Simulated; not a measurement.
# FeO2: the effect of functional

Crystal: FeO2.

```
Fe O
1.0
     1.48581    0.85784    4.88811
    -1.48581    0.85784    4.88811
     0.00000   -1.71567    4.88811
Fe O
1 2
Direct
  0.50000 0.50000 0.50000
  0.23208 0.23208 0.23208
  0.76792 0.76792 0.76792
```

The cell comes from a database or a generator and needn't be the stable form of this composition.

The cell isn't the ideal one: volume scaled by 0.98.

Alike in all runs:

```yaml
Program: an electronic-structure code
Task: single point
Potentials_or_basis: built-in PAW
Cutoff: "420 eV (not typed: the program's choice for these potentials)"
k_mesh: 10 × 10 × 10
Occupations: fermi-dirac, width 0.05 eV
Spin: collinear spin, ferromagnetic start
Starting_moments: "[3.0, 0.0, 0.0] μB"
```

```tsv
functional	pressure (GPa)	largest force (eV/Å)
LDA	?	?
PBE	-17.3	1.11
PBEsol	-22.9	1.47
```

Q: What does the run with functional LDA give?

A: Pressure -27.9 GPa; largest force 1.85 eV/Å.

Caveats: a cell with one magnetic atom can't hold antiferromagnetic order, which such compounds often take; forces of over 1 eV/Å show positions far from the minimum, so gaps and moduli don't describe the material at rest; the PAW data sets come from PBE, with cores solved anew for the run's functional, which leaves a small shift of forces and pressure (some runs).

Wall times with 3 atoms in the input: PBE single point, 11 s; PBEsol single point, 12 s; LDA single point, 13 s. They ran on one thread of Intel Xeon at 2.3 GHz. The times give a sense of scale, and aren't a controlled comparison. The hosts were shared, so the times are rough. The program was a development build.
